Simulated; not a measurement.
Ga$_{2}$O$_{3}$: what a set of calculations says

Plane-wave DFT with scalar-relativistic PAW potentials. The crystal relaxes under PBE to C2/m with a = 12.455 Å, b = 3.084 Å, c = 5.878 Å, β = 103.7°, 10.97 Å³/atom. No spin polarisation.

```cif
data_structure
_symmetry_space_group_name_H-M 'C2/m'
_symmetry_Int_Tables_number 12
_cell_length_a 12.4549
_cell_length_b 3.0835
_cell_length_c 5.8775
_cell_angle_alpha 90.000
_cell_angle_beta 103.702
_cell_angle_gamma 90.000
_cell_volume 219.30
loop_
_atom_site_label
_atom_site_type_symbol
_atom_site_symmetry_multiplicity
_atom_site_Wyckoff_symbol
_atom_site_fract_x
_atom_site_fract_y
_atom_site_fract_z
_atom_site_occupancy
Ga1 Ga 4 i 0.08991 0.00000 0.79472 1
Ga2 Ga 4 i 0.15850 0.50000 0.31420 1
O1 O 4 i 0.16349 0.00000 0.10921 1
O2 O 4 i 0.17370 0.00000 0.56436 1
O3 O 4 i 0.49602 0.00000 0.25668 1
```

Each line comes from a run of its own, at the level named and at that level's relaxed cell.

- Bands. PBE: gap 2.01 eV, indirect; electron mass 0.22 mₑ, top hole band's mass 3.9 mₑ.
- Compression. PBE: B0 = 155 GPa, B' = 4.0.
- Elasticity. LDA: B = 183, G = 78, E = 205 GPa, ν = 0.31 (Hill).
- Surfaces. PBEsol: (001) O 1.86 J/m².

Gaps are Kohn–Sham gaps. All values are for 0 K without zero-point motion.

Cost: 9 of the runs behind this (inputs of 10 to 20 atoms) needed 23 s to 16 min of wall time each (median 2.9 min), on 1 to 2 threads of various AMD EPYC, Arm Neoverse and Intel Xeon processors. Of these: PBE cell relaxation, 2.2 min on 2 threads; PBEsol cell relaxation, 16 min on one thread. This isn't a like-for-like benchmark. The hosts were shared, and the program was a development build.
